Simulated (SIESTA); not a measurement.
Runs of SIESTA 5.4.2 on NbRu. The structure is tetragonal, space group P4/mmm (No. 123). Conventional cell: a = 3.000 Å, b = 3.000 Å, c = 3.380 Å, α = 90.00°, β = 90.00°, γ = 90.00°. Ru (site symmetry 4/mmm) is surrounded by 8 Nb at 2.71 Å and 4 Ru at 3.00 Å. Nb (site symmetry 4/mmm) has 8 Ru at 2.71 Å and 4 Nb at 3.00 Å as nearest neighbours. 

| potentials or basis | gap on the mesh (eV) | pressure (GPa) |
| --- | --- | --- |
| PseudoDojo 0.4 standard (PBEsol files), SZP (energy shift 0.003 Ry) | none | 12.0 |
| PseudoDojo 0.4 standard (PBEsol files), TZP (energy shift 0.003 Ry; two zetas on semicore shells) | none | 7.1 |
| PseudoDojo 0.4 standard (PBEsol files), DZ (energy shift 0.003 Ry; two zetas on semicore shells) | none | 6.9 |
| PseudoDojo 0.4 standard (PBEsol files), TZDP (energy shift 0.003 Ry; two zetas on semicore shells) | none | 7.1 |
| PseudoDojo 0.4 standard (PBEsol files), SZ (energy shift 0.003 Ry) | none | 8.5 |
| PseudoDojo 0.4 standard (PBEsol files), DZP (energy shift 0.003 Ry; two zetas on semicore shells) | none | (a) |

Alike in all rows: task band structure; level PBEsol; no spin polarisation; cell as given; k mesh 9 × 9 × 8; smearing fermi-dirac 0.05 eV; grid cutoff 800 Ry; energy shift 0.003 Ry.

Problem. Fill in the values left out.

Solution. (a) 7.7.

Caveats: the basis of atomic orbitals isn't converged, which shifts pressures, moduli and gaps; the basis has no polarisation orbitals (some runs).

A k mesh can miss the band edges, and the runs leave out spin-orbit coupling on Nb, Ru.

A gap of «none» marks a metal or a gap under the smearing width.

Time and hardware: 6 timed runs behind this (PBEsol band structure; inputs of 2 atoms) needed 30 s to 4.1 min of wall time each (median 1.7 min), on one thread of Arm Neoverse V1. Launch command of the longest: `siesta NbRu.fdf > NbRu.out 2>&1`. The hosts were shared with other jobs, which can slow a run.
